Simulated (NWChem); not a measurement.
# C3H6O (acetone) at PBE0/MINI

Aim: the vertical ionisation energy of C3H6O (acetone) at PBE0/MINI, from 2 runs. 

The calculation is run with NWChem 7.3.0.

**Experimental background.**

The most precise data for acetone, $\mathrm{CH_3C(O)CH_3}$, are its rotational constants. For the ground vibrational state of the main isotopologue, $A = 10165.21778(28)$, $B = 8515.16307(25)$ and $C = 4910.19878(21)$ MHz, quoted from earlier work [2]. For $\mathrm{^{13}CH_3C(O)CH_3}$, millimetre and submillimetre absorption of an enriched gas sample gave $A = 10083.03346(8)$, $B = 8277.506507(96)$ and $C = 4811.468723(58)$ MHz, in a fit reaching 1100 GHz [2]. Both sets come from the ERHAM internal-rotation model in A-reduction, with standard errors in parentheses [2]. The substitution lowers $A$, $B$ and $C$ by 82.2, 237.7 and 98.7 MHz; a calculated geometry should reproduce these differences closely, with no change in its electronic energy surface.

Two torsionally excited states of the main isotopologue were fitted from room-temperature spectra; the constants are effective ones, and the authors advise caution with the excited-state model [1]. For $v_{12}=1$, $A = 10177.0066(33)$, $B = 8502.9735(21)$ and $C = 4910.3451(15)$ MHz [1]. For $v_{17}=1$, $A = 10191.123(98)$ and $B = 8480.859(81)$ MHz [1]. Relative to the ground state, $A$ rises by 11.8 and 25.9 MHz and $B$ falls by 12.2 and 34.3 MHz, so a single torsional quantum moves these constants by far more than the fitting errors.

The dipole moment is $2.93 \pm 0.03$ D along the $b$ inertial axis, an earlier result that two papers quote [1][2]. As this is the only nonzero component [2], it can be compared directly with a calculated total moment. The effective barrier to methyl internal rotation, derived in earlier work for the main isotopologue, is $249.232\ \mathrm{cm^{-1}}$ [2].

The vibrational data are coarser. Acetone vapour in humid air absorbs near 2970, 1735, 1435, 1365, 1217 and $1092\ \mathrm{cm^{-1}}$, an attribution that rests on a database [4]. A peak at $1738\ \mathrm{cm^{-1}}$, which emerged when 2-propanol was heated over alumina, was assigned to the C=O stretch of acetone [5]. It agrees with the 1735 band to $3\ \mathrm{cm^{-1}}$.

Acetone diluted 1:10 in porous $\mathrm{N_2}$ ice at 11 K, measured by FTIR transmission before irradiation, has its C=O stretch at $1710.9\ \mathrm{cm^{-1}}$ [3]. This is 24 to $27\ \mathrm{cm^{-1}}$ below the gas values, probably because of the surroundings, so the gas values are the better reference for a free molecule. Other bands of the ice include the $\mathrm{CC_2}$ symmetric and antisymmetric stretches at 791.8 and $1229.0\ \mathrm{cm^{-1}}$, $\mathrm{CH_3}$ rocking at 871.3, 897.9 and $1096.8\ \mathrm{cm^{-1}}$, and asymmetric $\mathrm{CH_3}$ stretches at 2970.2 and $3006.3\ \mathrm{cm^{-1}}$ [3]. Bands at 1366.2 and $1419.7\ \mathrm{cm^{-1}}$ are both assigned to symmetric $\mathrm{CH_3}$ deformation [3]; for the second this is unusual, since acetone bands above $1400\ \mathrm{cm^{-1}}$ normally belong to asymmetric deformations.

A static calculation yields equilibrium rotational constants, which differ from the ground-state ones by up to about 1 %, and harmonic wavenumbers, which lie above the observed fundamentals by roughly $30\ \mathrm{cm^{-1}}$ for C=O and by some 4 % for the C–H stretches.

Sources

[1] "Laboratory rotational spectroscopy of isotopic acetone, CH$_3^{13}$C(O)CH$_3$ and $^{13}$CH$_3$C(O)CH$_3$, and astronomical search in Sagittarius B2(N2)" (2019, arXiv:1907.08073)
[2] "LLWP -- A new Loomis-Wood Software at the Example of Acetone-13C1" (2022, arXiv:2207.13953)
[3] "Chemical reactions in the nitrogen-acetone ice induced by cosmic ray analogs: relevance for the Solar System" (2017, arXiv:1712.01829)
[4] "In situ IR spectroscopy data and effect of the operational parameters on the photocatalytic activity of N-doped TiO2" (2019, doi:10.1016/j.dib.2019.103917)
[5] "Na-Influenced Bulk and Surface Properties of the So-Called Iota(ι)-Alumina: Spectroscopy and Microscopy Studies" (2021, doi:10.3389/fchem.2021.633877)

This is context; the session makes no direct comparison.

**1. The molecule**

The species is C3H6O (10 atoms), meant as a singlet with charge 0. As SMILES, `CC(C)=O`. Geometry: relaxed at PBE0-D4/def2-TZVP.

Bond lengths: C1–C2 1.506 Å, C2–C3 1.506 Å, C2–O4 1.206 Å, C1–H5 1.093 Å, C1–H6 1.094 Å, C1–H7 1.088 Å, C3–H8 1.094 Å, C3–H9 1.088 Å, C3–H10 1.093 Å. Some angles: C1–C2–C3 116.4°, C1–C2–O4 121.8°, C3–C2–O4 121.8°, C2–C1–H5 110.6°, C2–C1–H6 109.7°, C2–C1–H7 110.1°, C2–C3–H8 109.7°, C2–C3–H9 110.1°, C2–C3–H10 110.6°, H5–C1–H6 106.8°.

**2. The energy at PBE0/MINI**

Input file test.nw:

```
start test
title "C3H6O"
memory total 2200 mb
geometry units angstrom noautosym nocenter noautoz
   C    -0.763500    0.843700   -0.605500
   C     0.498000    0.046700   -0.400600
   C     0.525100   -0.866200    0.797100
   O     1.435000    0.134800   -1.154100
   H    -1.637300    0.186500   -0.611300
   H    -0.898500    1.540800    0.227000
   H    -0.707800    1.399400   -1.539600
   H    -0.233900   -1.646100    0.683600
   H     1.506700   -1.325600    0.895800
   H     0.276100   -0.314000    1.707400
end
basis spherical bse
   C library MINI
   O library MINI
   H library MINI
end
dft
   xc pbe0
   grid fine
   convergence energy 1e-08
   maxiter 100
   mulliken
   noprint "final vectors analysis"
end
task dft energy
```

The run is started by

```console
$ nwchem test.nw > test.out
```

Output:

```text
[...]
          Wavefunction type:  closed shell.
          No. of atoms     :    10
          No. of electrons :    32
[...]
          Charge           :     0
          Spin multiplicity:     1
[...]
          AO basis - number of functions:    26
[...]
              XC Information
              --------------
                         PBE0 Method XC Functional
                     Hartree-Fock (Exact) Exchange  0.250
          PerdewBurkeErnzerhof Exchange Functional  0.750
            Perdew 1991 LDA Correlation Functional  1.000 local
           PerdewBurkeErnz. Correlation Functional  1.000 non-local
[...]
 d= 0,ls=0.0,diis     1   -191.2307697410 -3.11D+02  1.01D-01  8.84D-01     1.0
[...]
 d= 0,ls=0.0,diis     8   -191.3821203734 -1.12D-10  1.39D-06  4.92D-10     4.9
         Total DFT energy =     -191.382120373437
      One electron energy =     -493.246629233972
           Coulomb energy =      208.227319311261
    Exchange-Corr. energy =      -26.281532740123
 Nuclear repulsion energy =      119.918722289396
[...]
      Total Density - Mulliken Population Analysis
     ---------------------------------------------
    Atom       Charge   Shell Charges
 -----------   ------   -------------------------------------------------------
    1 C    6     6.75   1.99  1.34  3.42
    2 C    6     5.74   1.99  1.03  2.72
    3 C    6     6.75   1.99  1.34  3.42
    4 O    8     8.31   2.00  1.87  4.44
    5 H    1     0.75   0.75
    6 H    1     0.74   0.74
    7 H    1     0.73   0.73
    8 H    1     0.74   0.74
    9 H    1     0.73   0.73
   10 H    1     0.75   0.75
[...]
```

Run time: 5.7 s. Hardware: 1 thread of Intel Xeon Platinum 8259CL at 2.50GHz (Skylake/Cascade Lake), shared host; peak memory 0.12 GiB.

**3. The doublet cation at the same level**

Input file input.xyz:

```xyz
10
C3H6O energy
C     -0.763500     0.843700    -0.605500
C      0.498000     0.046700    -0.400600
C      0.525100    -0.866200     0.797100
O      1.435000     0.134800    -1.154100
H     -1.637300     0.186500    -0.611300
H     -0.898500     1.540800     0.227000
H     -0.707800     1.399400    -1.539600
H     -0.233900    -1.646100     0.683600
H      1.506700    -1.325600     0.895800
H      0.276100    -0.314000     1.707400
```

Input file input.nw:

```
start input
title "C3H6O energy"
memory stack 880 mb heap 220 mb global 1100 mb
charge 1

geometry units angstroms noautosym nocenter noautoz
  load input.xyz
end

basis "ao basis" spherical bse
  C library MINI
  O library MINI
  H library MINI
end

dft
  xc pbe0
  mult 2
  grid fine
  convergence energy 1e-08
  maxiter 100
  mulliken
  noprint "final vectors analysis"
end

task dft energy
```

The run is started by

```console
$ nwchem input.nw > input.out
```

Output:

```text
[...]
          Wavefunction type:  spin polarized.
          No. of atoms     :    10
          No. of electrons :    31
[...]
          Charge           :     1
          Spin multiplicity:     2
[...]
          AO basis - number of functions:    26
[...]
              XC Information
              --------------
                         PBE0 Method XC Functional
                     Hartree-Fock (Exact) Exchange  0.250
          PerdewBurkeErnzerhof Exchange Functional  0.750
            Perdew 1991 LDA Correlation Functional  1.000 local
           PerdewBurkeErnz. Correlation Functional  1.000 non-local
[...]
 d= 0,ls=0.0,diis     1   -190.8072757353 -3.11D+02  4.23D-02  1.70D-01     1.3
[...]
 d= 0,ls=0.0,diis    12   -190.9610267032 -1.50D-09  1.82D-06  4.08D-10    11.0
[...]
         Total DFT energy =     -190.961026703191
      One electron energy =     -483.207045960944
           Coulomb energy =      198.100947580187
    Exchange-Corr. energy =      -25.773650611830
 Nuclear repulsion energy =      119.918722289396
[...]
      Total Density - Mulliken Population Analysis
     ---------------------------------------------
    Atom       Charge   Shell Charges
 -----------   ------   -------------------------------------------------------
    1 C    6     6.77   1.99  1.38  3.39
    2 C    6     5.63   1.99  1.07  2.57
    3 C    6     6.77   1.99  1.38  3.39
    4 O    8     7.99   2.00  1.91  4.09
    5 H    1     0.64   0.64
    6 H    1     0.64   0.64
    7 H    1     0.65   0.65
    8 H    1     0.64   0.64
    9 H    1     0.65   0.65
   10 H    1     0.64   0.64
[...]
      <S2> =      0.7564 (Exact =     0.7500)
[...]
```

It took 12 s on 1 thread of Intel Xeon Platinum 8259CL at 2.50GHz (Skylake/Cascade Lake), shared host; peak memory 0.12 GiB.

**4. What came out**

Level: PBE0/MINI.

| quantity | value |
| --- | --- |
| singlet C3H6O: total energy | -191.38212 Eh |
| singlet C3H6O: dipole moment | 2.21 D |
| doublet cation: total energy | -190.96103 Eh |
| doublet cation: ⟨S²⟩ | 0.756 |
| vertical ionisation energy (to the doublet cation) | 11.459 eV |

In words: The vertical ionisation energy comes to 11.46 eV (1106 kJ/mol). In a minimal basis such a difference can be off by several eV, whatever the method. Mulliken charges (singlet C3H6O) run from -0.75 on C1 to +0.27 on H7; they depend strongly on the basis. Mulliken charges (doublet cation) run from -0.77 on C1 to +0.37 on C2; they depend strongly on the basis.
